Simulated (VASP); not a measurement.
# CuO (Tenorite) (C2/c) in VASP: a series of runs, part 2 of 2

VASP 6.6.1.

### Step 4. Single point, PBEsol+D4

This run uses another cell than the first one, of 9.93 Å³/atom, 1.043 times its volume.

Contents of INCAR:

```
SYSTEM = CuO
  PREC = Accurate
  ENCUT = 520
  EDIFF = 1E-6
  ISMEAR = -1
  SIGMA = 0.05
  LREAL = .FALSE.
  LASPH = .TRUE.
  NELM = 60
  ALGO = Normal
  ISIF = 2
  LWAVE = .FALSE.
  LCHARG = .TRUE.
  GGA = PS
  IVDW = 13
  LELF = .TRUE.
  LVHAR = .TRUE.
  NBANDS = 25
```

Contents of KPOINTS:

```
regular mesh
0
G
  10 10 5
  0 0 0
```

Contents of POSCAR:

```
CuO
1.0
    2.3261324123     -1.6998144190      0.0000000000
    2.3261324123      1.6998144190      0.0000000000
   -0.8443223728      0.0000000000      5.0239229397
Cu O
2 2
Direct
    0.5000000000      0.0000000000      0.5000000000
    0.0000000000      0.5000000000      0.0000000000
    0.4184000000      0.5816000000      0.7500000000
    0.5816000000      0.4184000000      0.2500000000
```

Launch:

```
cat potpaw_PBE.64/Cu/POTCAR potpaw_PBE.64/O/POTCAR > POTCAR
mpirun -np 1 vasp_std > vasp.out
```

Run time: 68 s. Hardware: 1 thread of AMD EPYC 9R45 (Zen 5), shared host; peak memory 0.21 GiB.

The run converged. Its results:

```yaml
Free_energy: -22.0892 eV
Pressure: -0.9 GPa
Largest_force: 0.255 eV/Å
Band_gap_on_the_k_mesh: none (metal or under the smearing width)
Dispersion_energy_per_atom: -0.184 eV
```

Forces on the atoms (eV/Å):
```
Cu   0.000  0.000  0.000
Cu   0.000  0.000  0.000
O    0.000 -0.255  0.000
O    0.000  0.255  0.000
```

Stress tensor (GPa, compression positive):
```
-1.11  0.00 -1.09
 0.00  0.32  0.00
-1.09  0.00 -2.05
```

Levels at points of the mesh, in eV from the Fermi level:
| k point | band 13 | band 14 | band 15 | band 16 | band 17 | band 18 | band 19 | band 20 | band 21 | band 22 |
| --- | --- | --- | --- | --- | --- | --- | --- | --- | --- | --- |
| (0.00, 0.00, 0.00) | -2.45 | -2.27 | -2.21 | -1.69 | 0.22 | 0.97 | 1.75 | 5.93 | 8.24 | 13.35 |
| (0.50, 0.00, 0.00) | -2.09 | -1.63 | -1.54 | -1.44 | 0.00 | 0.25 | 4.77 | 6.31 | 7.01 | 11.14 |
| (0.50, 0.50, 0.00) | -2.19 | -2.18 | -1.70 | -1.24 | -0.66 | 1.10 | 3.18 | 7.10 | 8.47 | 10.14 |

Caveat: the PAW data sets were made with another functional, which shifts forces and pressure a little; the run has no spin polarisation; semilocal functionals often make such compounds metallic where correlation or magnetic order opens a gap, which also shifts bond lengths; pairwise dispersion overbinds metals, which lowers pressure and volume. With open d or f shells a metallic result of PBEsol can be an artefact of self-interaction; +U or a hybrid may open a gap.

### Step 5. Single point, PBEsol+D4

This run uses another cell than the first one, of 9.73 Å³/atom, 1.021 times its volume.

Contents of INCAR:

```
  ALGO = Normal
  EDIFF = 1E-6
  ENCUT = 520
  GGA = PS
  ISIF = 2
  ISMEAR = -1
  IVDW = 13
  LASPH = T
  LCHARG = F
  LREAL = F
  LWAVE = F
  NBANDS = 25
  NELM = 100
  PREC = Accurate
  SIGMA = 0.05
```

Contents of KPOINTS:

```
k-points
0
Gamma
  10 10 5
```

Contents of POSCAR:

```
CuO
1.0
    2.3101994985     -1.6881714891      0.0000000000
    2.3101994985      1.6881714891      0.0000000000
   -0.8385391614      0.0000000000      4.9895114286
Cu O
2 2
Direct
    0.5000000000      0.0000000000      0.5000000000
    0.0000000000      0.5000000000      0.0000000000
    0.4184000000      0.5816000000      0.7500000000
    0.5816000000      0.4184000000      0.2500000000
```

Potentials or basis: VASP PAW PBE potentials, release 64 (Cu, O).

Launch:

```
cat potpaw_PBE.64/Cu/POTCAR potpaw_PBE.64/O/POTCAR > POTCAR
mpirun -np 1 vasp_std > vasp.out
```

OUTCAR:

```text
EDIFF = 1E-6
   ENCUT = 520
   GGA = PS
   ISIF = 2
   ISMEAR = -1
   IVDW = 13
   LASPH = T
   LREAL = F
   NELM = 100
   PREC = Accurate

 ion  position               nearest neighbor table
   1  0.500  0.000  0.500-   3 1.92   4 1.92   4 1.93   3 1.93
   2  0.000  0.500  0.000-   4 1.92   3 1.92   4 1.93   3 1.93
   3  0.418  0.582  0.750-   2 1.92   1 1.92   2 1.93   1 1.93
   4  0.582  0.418  0.250-   1 1.92   2 1.92   2 1.93   1 1.93

  LATTYP: Found a base centered monoclinic cell.
 ALAT       =     4.6203989970
[... 878 lines left out ...]
  FORCE on cell =-STRESS in cart. coord.  units (eV):
  Direction    XX          YY          ZZ          XY          YZ          ZX
  --------------------------------------------------------------------------------------
  -------------------------------------------------------------------------------------
  Total       0.77139     0.84364     0.67415     0.00000     0.00000    -0.40077
  in kB      31.75616    34.73061    27.75327     0.00000     0.00000   -16.49865
  external pressure =       31.41 kB  Pullay stress =        0.00 kB

 VOLUME and BASIS-vectors are now :
 -----------------------------------------------------------------------------
  energy-cutoff  :      520.00
  volume of cell :       38.92
      direct lattice vectors                 reciprocal lattice vectors
     2.310199498 -1.688171489  0.000000000     0.216431525 -0.296178441  0.036373563
     2.310199498  1.688171489  0.000000000     0.216431525  0.296178441  0.036373563
    -0.838539161  0.000000000  4.989511429     0.000000000  0.000000000  0.200420425

 POSITION                                       TOTAL-FORCE (eV/Angst)
 -----------------------------------------------------------------------------------
      0.73583     -0.84409      2.49476        -0.000000      0.000000     -0.000000
      1.15510      0.84409      0.00000        -0.000000      0.000000     -0.000000
      1.68130      0.27551      3.74213         0.000000     -0.184862     -0.000000
      2.10056     -0.27551      1.24738         0.000000      0.184862      0.000000
 -----------------------------------------------------------------------------------
    total drift:                                0.000000     -0.000000     -0.000000

  FREE ENERGIE OF THE ION-ELECTRON SYSTEM (eV)
  ---------------------------------------------------
  free  energy   TOTEN  =       -22.0826677317 eV

  energy  without entropy=      -22.0639534609  energy(sigma->0) =      -22.07331060
```

OSZICAR:

```text
N       E                     dE             d eps       ncg     rms          rms(c)
DAV:   1     0.292770426584E+03    0.29277E+03   -0.16484E+04  7546   0.220E+03
DAV:   2     0.901407336242E+01   -0.28376E+03   -0.26203E+03  7128   0.400E+02
DAV:   3    -0.260893167237E+02   -0.35103E+02   -0.33160E+02  8794   0.155E+02
DAV:   4    -0.272488019358E+02   -0.11595E+01   -0.11533E+01  8678   0.304E+01
DAV:   5    -0.272687237666E+02   -0.19922E-01   -0.19912E-01  9316   0.352E+00    0.173E+01
DAV:   6    -0.246699036188E+02    0.25988E+01   -0.35100E+01  9947   0.155E+02    0.129E+01
DAV:   7    -0.212900846769E+02    0.33798E+01   -0.95217E+00  8526   0.115E+02    0.255E+00
DAV:   8    -0.213748938724E+02   -0.84809E-01   -0.14059E+00  7596   0.818E+00    0.164E+00
DAV:   9    -0.213347383464E+02    0.40156E-01   -0.49373E-02 11940   0.619E+00    0.433E-01
DAV:  10    -0.213320193812E+02    0.27190E-02   -0.10981E-02 10285   0.143E+00    0.315E-01
DAV:  11    -0.213310793486E+02    0.94003E-03   -0.50880E-03 10842   0.694E-01    0.464E-02
DAV:  12    -0.213311057727E+02   -0.26424E-04   -0.27658E-04  9564   0.187E-01    0.330E-02
DAV:  13    -0.213311230599E+02   -0.17287E-04   -0.15429E-05 10682   0.561E-02    0.867E-03
DAV:  14    -0.213311218901E+02    0.11698E-05   -0.52100E-07  5315   0.201E-02    0.523E-03
DAV:  15    -0.213311217461E+02    0.14407E-06   -0.28164E-06  5591   0.157E-02
   1 F= -.22082668E+02 E0= -.22073311E+02  d E =-.187143E-01
```

stdout:

```text
POSCAR found type information on POSCAR CuO
 POSCAR found :  2 types and       4 ions
 scaLAPACK will be used
 -----------------------------------------------------------------------------
|                                                                             |
|                                                                             |
|     You enforced a specific xc type in the INCAR file but a different       |
|     I HOPE YOU KNOW WHAT YOU ARE DOING!                                     |
|                                                                             |
 -----------------------------------------------------------------------------

 LDA part: xc-table for (Slater+PW92), standard interpolation
 POSCAR, INCAR and KPOINTS ok, starting setup
 FFT: planning ... GRIDC
 FFT: planning ... GRID_SOFT
 FFT: planning ... GRID
 WAVECAR not read
 entering main loop
```

It took 69 s on 1 thread of AMD EPYC 9R45 (Zen 5), shared host; peak memory 0.21 GiB.

Results:

| Property | Result |
| --- | --- |
| Free energy | -22.0827 eV |
| Pressure | 3.1 GPa |
| Largest force | 0.185 eV/Å |
| Band gap on the k mesh | none (metal or under the smearing width) |
| Dispersion energy per atom | -0.188 eV |

Forces on the atoms (eV/Å):
```
Cu   0.000  0.000  0.000
Cu   0.000  0.000  0.000
O    0.000 -0.185  0.000
O    0.000  0.185  0.000
```

Caveat: the PAW data sets were made with another functional, which shifts forces and pressure a little; the run has no spin polarisation; semilocal functionals often make such compounds metallic where correlation or magnetic order opens a gap, which also shifts bond lengths; pairwise dispersion overbinds metals, which lowers pressure and volume. With open d or f shells a metallic result of PBEsol can be an artefact of self-interaction; +U or a hybrid may open a gap.

### Step 6. Summary

```csv
level,cell,gap on the mesh (eV),pressure (GPa),largest force (eV/Å)
revPBE,"C2/c, 9.53 Å³/atom",none,24.4,0.06
PBE,"C2/c, 10.34 Å³/atom",none,2.9,0.28
PBEsol+D4,"C2/c, 9.93 Å³/atom",none,-0.9,0.26
PBEsol+D4,"C2/c, 9.73 Å³/atom",none,3.1,0.18
```

Alike in all rows: task single point; potentials or basis VASP PAW PBE potentials, release 64 (Cu, O); no spin polarisation; k mesh 10 × 10 × 5; cutoff (eV) 520; smearing fermi-dirac 0.05 eV.

Every run on the cell as given and a fine mesh finds a metal. The pressure there spans -0.9 GPa (PBEsol+D4) to 24.4 GPa (revPBE); a positive pressure means that this level wants a larger cell, a negative one a smaller.

Caveats: the run has no spin polarisation; semilocal functionals often make such compounds metallic where correlation or magnetic order opens a gap, which also shifts bond lengths; the PAW data sets were made with another functional, which shifts forces and pressure a little (some runs); pairwise dispersion overbinds metals, which lowers pressure and volume (some runs); so large a pressure means that the cell lies far from this level's equilibrium, or that cutoff or potentials fall short (some runs); the potentials were made for another functional, which shifts forces and pressure (some runs).

Absolute energies hang on the potentials; compare differences alone.
